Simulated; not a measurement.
The system is EuO.

```
CELL_PARAMETERS angstrom
0.00000 2.57195 2.57195
2.57195 0.00000 2.57195
2.57195 2.57195 0.00000
ATOMIC_POSITIONS crystal
Eu 0.00000 0.00000 0.00000
O 0.50000 0.50000 0.50000
```

* Program: an electronic-structure code
* Task: relaxation of cell and atoms
* Functional: PBE
* Potentials or basis: built-in PAW
* Cutoff: 420 eV (not typed: the program's choice for these potentials)
* k mesh: 9 × 9 × 9
* Occupations: fermi-dirac, width 0.05 eV
* Spin: collinear spin, ferromagnetic start
* Starting moments: [7.0, 0.0] μB

At the start: volume 17.01 Å³/atom.

**Question.** How do energy, volume and symmetry change on relaxing?

**Answer.** It ends after 7 steps and the volume is 16.22 Å³/atom (-4.7 %); space group Fm-3m (No. 225, to 0.05 Å); moment 6.96 μB per cell.

Step by step:
| step | energy change (eV) | largest force (eV/Å) | volume (Å³) |
| --- | --- | --- | --- |
| 1 | 0.0000 | 0.0000 | 34.03 |
| 2 | -0.0099 | 0.0000 | 31.13 |
| 3 | -0.0244 | 0.0000 | 32.59 |
| 4 | -0.0248 | 0.0000 | 32.50 |
| 5 | -0.0214 | 0.0000 | 32.50 |
| 6 | -0.0216 | 0.0000 | 32.44 |
| 7 | -0.0215 | 0.0000 | 32.44 |

Final structure:
```xyz
2
Lattice="0.0000 2.5314 2.5314 2.5314 0.0000 2.5314 2.5314 2.5314 0.0000" Properties=species:S:1:pos:R:3 pbc="T T T"
Eu    0.0000    0.0000    0.0000
O     2.5314    2.5314    2.5314
```

Caveat: the plane-wave basis is chosen anew once the cell has moved, so the energies of steps on either side of that aren't comparable; the pressure holds a Pulay correction of +0.4 GPa for the finite cutoff; a cell with one magnetic atom can't hold antiferromagnetic order, which such compounds often take; without U or exact exchange the f levels are misplaced, which can close gaps and shift moments and volumes.

Run time: the PBE cell relaxation behind this (2 atoms in its input) took 3.9 s on 2 threads of AMD EPYC 9B45 (Zen 5), with a peak memory of 0.4 GiB. The command was `dft run input.yaml --threads 2 --pin off --max-ram 5120MiB --backend cpu --events-out ev --progress --plain --runs-dir out`. The host was shared, so the time is rough. The program was a development build.
